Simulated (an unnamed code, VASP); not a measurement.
**One calculation of Sr3SnO, two programs**

```
Sn Sr O
1.0
     5.12000    0.00000    0.00000
     0.00000    5.12000    0.00000
     0.00000    0.00000    5.12000
Sn Sr O
1 3 1
Direct
  0.99944 0.00305 0.98282
  0.50811 0.50571 0.99869
  0.50033 0.99340 0.49873
  0.00070 0.49662 0.50116
  0.50395 0.50522 0.50031
```

Change from the starting cell: atoms moved at random, drawn with an rms of 0.05 Å.

Alike in both runs: task single point; functional PBE; k mesh 5 × 5 × 5; occupations fermi-dirac, width 0.05 eV; no spin polarisation.

|  | VASP | unnamed code |
| --- | --- | --- |
| version | VASP 6.6.1 | unnamed code |
| potentials or method | VASP PAW PBE potentials, release 64 (Sn_d, Sr_sv, O) | unnamed-code PAW |
| plane-wave cutoff (eV) | 520 | 420 |
| valence electrons in the cell | 50 | 50 |

|  | VASP | unnamed code | unnamed code less VASP |
| --- | --- | --- | --- |
| gap on the k mesh at the Fermi level (eV) | none | none | - |
| pressure (GPa) | 1.7 | 1.5 | -0.20 |
| largest component of the traceless stress (GPa) | 0.08 | 0.07 | -0.003 |
| rms of the force components (eV/Å) | 0.113 | 0.109 | -0.0044 |

Atom by atom the forces differ by 0.005 eV/Å (rms over components). A gap of «none» marks a metal or a gap that the smearing closes. The functional is the same, so the differences come from potentials, cutoffs and numerics.

How long it took:

- unnamed code: 19 s of wall time on 2 threads of an Arm Neoverse V1, started by `dft run input.yaml --threads 2 --pin off --max-ram 5120MiB --backend cpu --events-out ev --progress --plain --runs-dir out`.

Each run was timed once on a shared host, so it is rough. A run may also have computed things that aren't shown. The unnamed code was a development build. These times show the scale of the cost.
